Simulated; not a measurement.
## AgI (Iodargyrite): the effect of functional

AgI (Iodargyrite):

```xyz
4
Lattice="4.5900 0.0000 0.0000 -2.2950 3.9751 0.0000 0.0000 0.0000 7.5200" Properties=species:S:1:pos:R:3 pbc="T T T"
I     0.0000    2.6500    3.7600
I     2.2950    1.3250    0.0000
Ag    0.0000    2.6500    0.9776
Ag    2.2950    1.3250    4.7376
```

Alike in all runs:

```yaml
Program: an electronic-structure code
Task: band structure
Potentials_or_basis: built-in PAW
Cutoff: "420 eV (not typed: the program's choice for these potentials)"
k_mesh: 7 × 7 × 4
Occupations: fermi-dirac, width 0.05 eV
Spin: no spin polarisation
```

One run gave: gap on the mesh 1.09 eV; pressure -2.4 GPa. Which functional did it use?
A. PBE
B. PBEsol
C. LDA

C.

```csv
functional,gap on the mesh (eV),pressure (GPa)
LDA,1.09,-2.4
PBE,1.38,1.8
PBEsol,1.24,-0.7
```

Caveats: spin-orbit coupling is left out, which moves the levels of the heavy elements; the PAW data sets come from PBE, with cores solved anew for the run's functional, which leaves a small shift of forces and pressure (some runs).

Timing: 3 timed runs behind this (inputs of 4 atoms) took 12 to 69 s of wall time each, on 1 to 2 threads of Intel Xeon 6975P-C (Granite Rapids) or Intel Xeon at 2.3 GHz. The hosts were shared, so the times are rough. The program was a development build.
